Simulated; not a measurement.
Runs of the program on VAu4. It takes space group I4/m (No. 87, tetragonal). The conventional cell has a = 6.491 Å, b = 6.491 Å, c = 4.030 Å, α = 90.00°, β = 90.00°, γ = 90.00°. Au (site symmetry m) is surrounded by 9 Au at 2.83 to 2.98 Å and 3 V at 2.86 to 2.90 Å. Around V (site symmetry 4/m) lie 12 Au at 2.86 to 2.90 Å. The cell is a database's computed one.

| task | level | spin | cell | gap on the mesh (eV) | pressure (GPa) | moment (μB) | largest force (eV/Å) |
| --- | --- | --- | --- | --- | --- | --- | --- |
| single point | PBEsol | collinear, ferromagnetic start | as given | none | -6.5 | 1.81 | 0.09 |
| relaxation of the atoms | PBE | collinear, ferromagnetic start | atoms relaxed | none | 1.6 | 1.83 | - |
| relaxation of the atoms | PBE | collinear, ferromagnetic start | atoms relaxed from: strained by -1 % | none | 4.8 | (a) | - |
| single point | PBE | collinear, ferromagnetic start | as given | none | 1.6 | 1.85 | 0.08 |
| single point | PBEsol | off | as given | none | -8.1 | - | (b) |
| single point | PBEsol | collinear, random start | as given | none | -6.5 | 1.81 | 0.09 |

Alike in all rows: potentials or basis built-in PAW; k mesh 6 × 6 × 6; cutoff (eV) 420; smearing fermi-dirac 0.05 eV.

Question: Fill in the values left out.

Answer: (a) 1.78; (b) 0.21.

Caveats: the PAW data sets come from PBE, with cores solved anew for the run's functional, which leaves a small shift of forces and pressure (some runs); the thresholds are loose for stress (some runs).

A k mesh can miss the band edges, and the runs leave out spin-orbit coupling on Au.

A gap of «none» marks a metal or a gap under the smearing width.

Wall times with 5 atoms in the input: PBEsol single point (3 runs), 4.5 to 16 s each; PBE single point, 20 s; PBE relaxation (2 runs), 43 to 45 s each. They ran on 2 threads of Arm Neoverse V1. Launch command: `dft run input.yaml --threads 2 --pin off --max-ram 5632MiB --backend cpu --events-out ev --progress --plain --runs-dir out`. The times give a sense of scale, and aren't a controlled comparison. The hosts were shared, and the program was a development build.
